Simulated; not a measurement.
Crystal: TiAg.

```xyz
4
Lattice="2.9038 0.0000 0.0000 0.0000 2.9038 0.0000 0.0000 0.0000 8.1327" Properties=species:S:1:pos:R:3 pbc="T T T"
Ag    1.4519    0.0000    5.0972
Ag    0.0000    1.4519    3.0355
Ti    1.4519    0.0000    0.9476
Ti    0.0000    1.4519    7.1851
```

The cell comes from a database or a generator and needn't be the stable form of this composition.

Base run:

* Program: an electronic-structure code
* Functional: PBEsol
* Potentials or basis: all-electron LAPW, scalar-relativistic
* Cutoff: 220 eV (chosen from the basis error)
* Basis error allowed: 0.002 eV/atom
* k mesh: 9 × 9 × 4
* Occupations: fermi-dirac, width 0.05 eV
* Spin: no spin polarisation

Its results: pressure -3.7 GPa; largest force 0.129 eV/Å.

The run is repeated on the same cell with these changes: functional from PBEsol to r2SCAN. What comes out?

Pressure -0.3 GPa; largest force 0.158 eV/Å.

Wall time of the runs with 4 atoms in the input: PBEsol band structure, 22 s; r2SCAN band structure, 27 s. They ran on 2 threads of Arm Neoverse V2. This isn't a like-for-like benchmark. The hosts were shared, and the program was a development build.
